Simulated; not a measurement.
A run of the program is set up as follows.

input.yaml

```yaml
crystal:
  lattice:
    - [0.0, 3.2125, 3.2125]
    - [3.2125, 0.0, 3.2125]
    - [3.2125, 3.2125, 0.0]
  atoms:
    - { symbol: Pt, position: [0.0, 0.0, 0.0] }
    - { symbol: Sn, position: [0.75, 0.75, 0.75] }
    - { symbol: Sn, position: [0.25, 0.25, 0.25] }
hamiltonian:
  xc: pbesol
  pseudopotentials: { kind: paw }
kpoints:
  mp_grid: { grid: [5, 5, 5] }
scf:
  occupations: { method: fermi_dirac, width: 0.05 }
phonons:
  method: dfpt
```

Potentials or basis: built-in PAW.

Launch:

```console
$ dft run input.yaml --threads 2 --pin off --max-ram 5632MiB --backend cpu --events-out ev --progress --plain --runs-dir out
```

Problem. Predict the highest phonon frequency at Γ.

Solution. 154 cm⁻¹.

Problem. Predict the band gap on the k mesh.

Solution. None (metal or under the smearing width).

Phonon frequencies in cm⁻¹ (negative: imaginary):
| q point | frequencies |
| --- | --- |
| (0.000, 0.000, 0.000) | 0 0 0 135 135 135 154 154 154 |

 The run has no spin-orbit coupling, so splittings on Pt are missing.
